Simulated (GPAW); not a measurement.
TaC, 2 atoms in the cell. It takes space group Fm-3m (No. 225, cubic). The conventional cell has a = 4.446 Å, b = 4.446 Å, c = 4.446 Å, α = 90.00°, β = 90.00°, γ = 90.00°. Ta (site symmetry m-3m) is surrounded by 6 C at 2.22 Å. C (site symmetry m-3m) is surrounded by 6 Ta at 2.22 Å. 

```yaml
Program: GPAW 26.7.0
Task: relaxation of cell and atoms
Functional: PBEsol
Dispersion: D4
Potentials_or_basis: PAW data sets generated in the run's folder for this functional
Cutoff: 800 eV
Basis: pw
k_mesh: 10 × 10 × 10
Occupations: fermi-dirac, width 0.05 eV
Spin: no spin polarisation
Maxiter: 150
Optimizer: BFGS
Fmax: 0.01 eV/Å
Max_steps: 60
Convergence: density=1e-05 forces=0.0001
```

Potentials or basis: PAW data sets generated in the run's folder for this functional, pw.

Command:

```sh
$ gpaw-setup -f PBEsol C Ta
$ OMP_NUM_THREADS=1 python run.py
```

Hardware: 1 thread of Arm Neoverse V1 (shared host).

Problem. How long does it take, and how much memory?

Solution. Wall time 2.3 min on 1 thread of Arm Neoverse V1, on a shared host, peak memory 0.26 GiB. Counts: scf iterations 28, plane waves 1158, bands 19, k points 47, ion steps 3.
